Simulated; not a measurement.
MnAu4

The computed numbers are results of PBE, scalar-relativistic (collinear spin) in a plane-wave PAW code at 420 eV, 8×8×8 k-mesh, Gaussian smearing of 0.05 eV; PAW files: the program's generated set soft_2.

```yaml
crystal:
  lattice:
    - [-3.28329, 3.28329, 2.00828]
    - [3.28329, -3.28329, 2.00828]
    - [3.28329, 3.28329, -2.00828]
  atoms:
    - { symbol: Au, position: [0.39855, 0.79477, 0.19331] }
    - { symbol: Au, position: [0.20523, 0.39855, 0.60378] }
    - { symbol: Au, position: [0.79477, 0.60145, 0.39622] }
    - { symbol: Au, position: [0.60145, 0.20523, 0.80669] }
    - { symbol: Mn, position: [0.00000, 0.00000, 0.00000] }
```

The chain of runs began from a structure of the Materials Project database, expanded in volume; all values here are this work's own. Such entries can be computed or ordered models and not known phases.

Magnetic state: ferromagnetic, site spin moments Mn 4.05 μB.

The run above is the reference. The same cell was run again with other input settings; several of them aren't fit for production, so the rows show the settings' effect and aren't properties of the material.

```tsv
keys changed	outcome	ΔE (meV/atom)	P (GPa)	gap on the mesh (eV)	cell moment (μB)	largest force component (eV/Å)	SCF iterations	rough core-seconds	new warnings
none (reference)	converged	0.0	0.0	metal	4.20	0.003	–	–	–
kpoints.mp_grid.shift: [0.5, 0.5, 0.5]	converged	1.2	-0.1	metal	4.12	0.006	12	60	–
hamiltonian.pseudopotentials: {"kind": "nc"}	converged	–	-4.0	metal	3.98	0.111	11	80	cutoff below recommended
hamiltonian.dispersion: "d4"	converged	–	-4.8	metal	4.20	0.003	12	60	dispersion switch in reach
scf.algorithm: "direct_min"	converged	0.0	0.0	metal	4.20	0.003	11	400	–
scf.eigensolver.kind: "davidson"	converged	0.0	0.0	metal	4.20	0.003	13	110	–
```

ΔE is the energy with the smearing extrapolated to zero. It is left out where the change alters the Hamiltonian or the spin treatment. The varied runs start from atomic densities (corrected by the program's trained start where that serves), with the default search for lower states unless a row changes it, while the reference went on from a saved state, so a magnet may end in another state whatever the setting.

(1) What happens with these changes: basis.ecutwfc: 420 → "300 eV"?

Answer:

(1) outcome converged, ΔE (meV/atom) 113.4, P (GPa) -0.3, gap on the mesh (eV) metal, cell moment (μB) 4.20, largest force component (eV/Å) 0.014, SCF iterations 12, rough core-seconds 40, new warnings cutoff below recommended.

Other pseudopotential files need their own cutoff; where it is too low, pressure and moments show the cutoff and not the files.

The pair part of a dispersion correction pulls inward (a three-body part mostly pushes out), and in metals and ionic crystals with large ions it often overbinds.

3 further runs (cut off, refused for memory, with changed atoms or starts, or in doubt) are left out.

Of the reference: These numbers lack spin–orbit coupling. The run wasn't fully tested for a lower electronic state. Site moments are of spin, integrated over atomic spheres.

Hardware for the timed runs behind this: 4 threads of Arm Neoverse V1. The hosts were shared, and the program was a development build.
